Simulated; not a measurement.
# Y: from pressures at one cell to lattice constants

```yaml
crystal:
  lattice:
    - [0.00000, 2.48500, 2.48500]
    - [2.48500, 0.00000, 2.48500]
    - [2.48500, 2.48500, 0.00000]
  atoms:
    - { symbol: Y, position: [0.00000, 0.00000, 0.00000] }
```

The cell is COD entry 1534898, as deposited and not checked against the literature; nothing was relaxed.

All-electron LAPW, scalar-relativistic.

Sampling and basis: a Γ-centred 13×13×13 k mesh, Fermi–Dirac smearing of 0.05 eV, basis error target 1 meV/atom, no spin polarisation.

With PBE, a Birch–Murnaghan fit over five volumes gives V0 = 32.45 Å³/atom, B0 = 39.5 GPa and B0′ = 3.21. At the listed cell (30.69 Å³/atom) the functionals give these pressures:

| functional | P (GPa) |
| --- | --- |
| PBE | 2.40 |
| LDA | -1.74 |
| PBEsol | 0.20 |
| r²SCAN | 3.31 |

Task: Taking the stiffness at this cell, B = B0 + B0′P = 47.2 GPa, to hold for all functionals, estimate each one's zero-pressure volume for this shape.

Result: Murnaghan's form from the cell, V0 = V (1 − B0′P/B)^(−1/B0′), gives LDA 29.64, PBEsol 30.82, r²SCAN 33.23 Å³/atom, against 32.45 for PBE; in length, LDA -3.0 %, PBEsol -1.7 %, r²SCAN +0.8 % from PBE. Each functional's own stiffness differs, by 20 to 30 % at times, and the shifts of volume are uncertain by as much.

Run times: 8 timed runs behind this needed 3.4 to 5.5 s of wall time each (median 4.2 s), on one thread of Arm Neoverse V2 (where recorded). Some hosts were shared, and the program was a development build.
